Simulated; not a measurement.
**VSnRh2: a single point and what it writes**

The system is VSnRh2, a database structure at a slightly changed volume. Wanted, at the geometry given: whether it is a metal or has a gap, how the charge is shared and how far the cell is from equilibrium.

All numbers below are computed with an electronic-structure code (DFT, PBE, no spin polarisation, plane waves, PAW).

## (1) The structure

Symmetry: I4/mmm, No. 139, tetragonal system. Conventional cell: a = 4.079 Å, b = 4.079 Å, c = 7.322 Å, α = 90.00°, β = 90.00°, γ = 90.00°. Around Rh (site symmetry -4m2) lie 4 Sn at 2.74 Å and 4 V at 2.74 Å and 4 Rh at 2.88 Å. Around Sn (site symmetry 4/mmm) lie 8 Rh at 2.74 Å and 4 V at 2.88 Å. Around V (site symmetry 4/mmm) lie 8 Rh at 2.74 Å and 4 Sn at 2.88 Å.

Its coordinates follow in the input file.

It is a restart: the density comes from an earlier run on this cell.

## (2) The calculation

The input, input.yaml:

```yaml
crystal:
  lattice:
    - [5.769102, 0.0, 0.0]
    - [0.0, 5.769102, 0.0]
    - [0.0, 0.0, 7.321588]
  atoms:
    - { symbol: Rh, position: [0.0, 0.5, 0.0] }
    - { symbol: Rh, position: [0.0, 0.5, 0.5] }
    - { symbol: Rh, position: [0.5, 0.0, 0.0] }
    - { symbol: Rh, position: [0.5, 0.0, 0.5] }
    - { symbol: Sn, position: [0.25, 0.25, 0.25] }
    - { symbol: Sn, position: [0.25, 0.75, 0.75] }
    - { symbol: Sn, position: [0.75, 0.75, 0.25] }
    - { symbol: Sn, position: [0.75, 0.25, 0.75] }
    - { symbol: V, position: [0.25, 0.25, 0.75] }
    - { symbol: V, position: [0.25, 0.75, 0.25] }
    - { symbol: V, position: [0.75, 0.75, 0.75] }
    - { symbol: V, position: [0.75, 0.25, 0.25] }
    - { symbol: Rh, position: [0.0, 0.0, 0.0] }
    - { symbol: Rh, position: [0.5, 0.5, 0.5] }
    - { symbol: Rh, position: [0.5, 0.5, 0.0] }
    - { symbol: Rh, position: [0.0, 0.0, 0.5] }
  symmetry: { tolerance: 0.0003 }
kpoints:
  mp_grid: { grid: [6, 6, 5], shift: [0, 0, 0] }
magnetization:
  spin_polarized: false
scf:
  occupations: { method: fermi_dirac }
  lower_state_search: "off"
  max_iter: 200
hamiltonian:
  pseudopotentials: { kind: paw }
  xc: pbe
basis:
  ecutwfc: 420
  fft_grid_basis: typed
output:
  forces: true
  stress: true
  eigenvalues: true
  bader: true
  populations: true
  elf: true
  write_potential: true
  volumetric_format: npy
  dos:
    e_range: [-12, 8]
    de: 0.05
    projected: { site_lists: { Rh: [Rh], Sn: [Sn], V: [V] } }
checkpoint:
  read: saved_state
```

Output, shortened:

```text
Warning: checkpoint.read: basis.xc_grid differs: saved 1, current 2 (points along each axis for each point of the dense box; where the key is left out runs that use forces, runs that use the stress, dielectric runs by a finite field, finite-displacement phonons, runs of [...]
Warning: RAYON_NUM_THREADS=1 ignored (pool sized by the plan → 1); use --threads N
[...]
Pseudopotentials: kind: paw
Pseudopotential: Rh, paw, valence charge 17, recommended cutoff 420 eV (normal), Rh.paw
Pseudopotential: Sn, paw, valence charge 14, recommended cutoff 420 eV (normal), Sn.paw
Pseudopotential: V, paw, valence charge 13, recommended cutoff 420 eV (normal), V.paw
Functional definition: PBE
[...]
Crystal: 16 atoms, lattice volume = 243.681 Å³
Basis set: ecut = 420 eV, 4805 PW (Γ), exchange–correlation on 80×80×100 points (8 copies of the dense FFT grid, shifted against one another)
Bands: 147, of which v1, the nominal top of the filled ones, is band 122 counted from 1 (121 counted from 0)
Symmetry: 64 space group operations
Space group: I4/mmm (ITA 139), of the structure as read, at distance tolerance 1.9e-3 Å
k-points: 30 of 180
[...]
SCF iter   1: F=—  HF=-86975.813588 eV  |F-HF|=—  |Δ(HF+E_count)|=         —  Δρ=2.57e-3  dr2=1.25e-2  ethr=5.32e-6  ⟨swp⟩=2.3  Hψ=22113  notcnv=0
[...]
SCF iter   6: F=-86975.815705 eV  HF=-86975.815705 eV  |F-HF|=1.33e-8  |Δ(HF+E_count)|=   1.80e-7  Δρ=3.16e-6  dr2=2.74e-8  ethr=4.10e-11  ⟨swp⟩=8.3  Hψ=26352  notcnv=0
[...]
SCF converged after 6 iterations
Free energy (F): -86975.815705 eV
[...]
E sigma→0 (E₀):  -86975.482556 eV
[...]
  atom   3  Rh    -0.00000000    -0.00000000     0.00000000
  atom   4  Rh     0.00000000     0.00000000     0.00000000
  atom   5  Sn     0.00000000    -0.00000000     0.00000000
  atom   6  Sn     0.00000000    -0.00000000     0.00000000
  atom   7  Sn     0.00000000    -0.00000000    -0.00000000
  atom   8  Sn     0.00000000    -0.00000000     0.00000000
[...]
--- Stress (GPa, compression-positive) ---
        0.506972      -0.000000       0.000000
       -0.000000       0.506972       0.000000
        0.000000       0.000000       3.803492
  P = ⅓ Tr σ = 1.6058 GPa (16.058 kbar)
--- Band table (eV; the first three rows and the last of 30) ---
[...]
--- Löwdin populations: 16 sites ---
  site symbol       q [e]
     0     Rh     16.9979
     1     Rh     16.9979
     2     Rh     16.9979
     3     Rh     16.9979
     4     Sn     14.2307
     5     Sn     14.2307
     6     Sn     14.2307
     7     Sn     14.2307
     8      V     12.4269
     9      V     12.4269
    10      V     12.4269
    11      V     12.4269
    12     Rh     16.9979
    13     Rh     16.9979
    14     Rh     16.9979
    15     Rh     16.9979
  spilling = 0.005682 (of n_electrons = 244.000000)
--- Bader charges: 16 sites ---
  site symbol  charge [e]  shift [e]
     0     Rh     -0.7664     0.0026
     1     Rh     -0.7665     0.0026
     2     Rh     -0.7665     0.0026
     3     Rh     -0.7665     0.0026
     4     Sn      0.4549     0.0015
     5     Sn      0.4549     0.0015
     6     Sn      0.4549     0.0015
     7     Sn      0.4549     0.0015
     8      V      1.0780     0.0067
     9      V      1.0780     0.0067
    10      V      1.0780     0.0067
    11      V      1.0780     0.0067
    12     Rh     -0.7665     0.0026
    13     Rh     -0.7665     0.0026
    14     Rh     -0.7664     0.0026
    15     Rh     -0.7665     0.0026
  estimated error of the sums over rays = 6.5e-4 e
```

Wall time 2.7 min (1 thread of an x86-64 CPU, shared host); peak memory 1.1 GiB.

## (3) How far from equilibrium

All forces vanish by the symmetry of the sites.

Diagonalising the stress gives 0.51, 0.51, 3.80 GPa, so P = 1.61 GPa (positive in compression).

## (4) Total and projected density of states

States per cell by energy window, from dos.tsv and pdos.tsv (tetrahedra; eV from the Fermi level):

```
from    to  total   Rh d  Sn p    V d
-7.0  -6.0   0.68   0.21  0.24   0.03
-6.0  -5.0   8.26   2.85  2.96   0.46
-5.0  -4.0  17.95  11.58  3.52   1.50
-4.0  -3.0  20.85  16.10  1.40   2.13
-3.0  -2.0  22.32  17.40  0.77   3.09
-2.0  -1.0  20.12  14.16  1.35   3.14
-1.0   0.0   8.54   3.60  0.74   3.79
 0.0   1.0  24.35   6.42  0.72  16.35
 1.0   2.0  11.46   2.74  1.65   5.62
 2.0   3.0   5.96   1.11  1.48   1.42
```

## (5) Atomic charges

Gathered by element (positive charge: electrons given up): Löwdin charges also hold the electrons that the projection spills.

```
element  atoms  Bader charge (e)  Bader volume (Å³)  Löwdin charge (e)
     Rh      8             -0.77               17.4               0.00
     Sn      4             +0.45               15.7              -0.23
      V      4             +1.08               10.4              +0.57
```

The Löwdin projection spills 0.6 % of the electrons and depends on the orbitals chosen; where it disagrees with Bader's partition, neither is an observable.

## (6) Real-space fields

Maps in the plane spanned by a and b at height 0.000 along c (axes of the input's cell), one cell: a runs left to right (17 points from zero), b bottom to top (17 points), 90° apart. Inside the augmentation spheres the fields are the smooth ones.

Valence density. Ten steps from '0' (0.15 e/Å³) to '9' (15.20 e/Å³), finer at the low end (step k begins (100^(k/10) - 1)/99 of the way up):
```
98621147997411268
66310124664210136
32100012222100012
11000001111000001
11100001111000011
44210013443100124
87421136886311247
99621148998411269
99621148998411269
87421136886311247
44210013443100124
11100001111000011
11000001111000001
32100012222100012
66310124664210136
98621147997411268
99631148998411369
```

ELF. Ten even steps from '0' (0.21) to '9' (0.78):
```
99501028998201059
65200004664000025
00000000000000000
11000000110000001
00000000000000000
22000001221000002
88400016886100048
99601028998201069
99601028998201069
88400016886100048
22000001221000002
00000000000000000
11000000110000001
00000000000000000
65200004664000025
99501028998201059
99601028998201069
```

Atoms within 0.2 Å of the plane, in fractions of a and b: Rh at (0.00, 0.50), Rh at (0.50, 0.00), Rh at (0.00, 0.00), Rh at (0.50, 0.50).

Scans along the contacts give these minima of the density:

```
 contact  length (Å)  minimum at (fraction)  density (e/Å³)   ELF
 Rh1–Sn5       2.741                   0.50           0.330  0.28
  Rh1–V9       2.741                   0.55           0.291  0.27
Rh1–Rh13       2.885                   0.50           0.287  0.29
 Sn5–V10       2.885                   0.55           0.227  0.21
```

## (7) What came out

```
                                                 quantity                          value
                                            largest force                     0.000 eV/Å
                                                 pressure                        1.6 GPa
           formation energy (elements from separate runs)                  -0.37 eV/atom
                                                character                          metal
density of states, mean within 0.25 eV of the Fermi level             19 per eV per cell
                                            Bader charges  Rh -0.77, Sn +0.45, V +1.08 e
```

It is a metal; within 0.25 eV of the Fermi level the density of states averages 19 per eV per cell, mostly V d (67 %) and Rh d (26 %). At 1.6 GPa the cell is compressed and would expand, and unequal principal stresses would change its shape. V loses most charge (+1.08 e on average) and Rh gains most (-0.77 e). Set against separate runs on the elements (Rh fcc, alpha-Sn (diamond), V bcc), it forms at -0.37 eV per atom, which says nothing yet of rival compounds.

Caveats: no spin polarisation, so a magnetic state may lie lower.
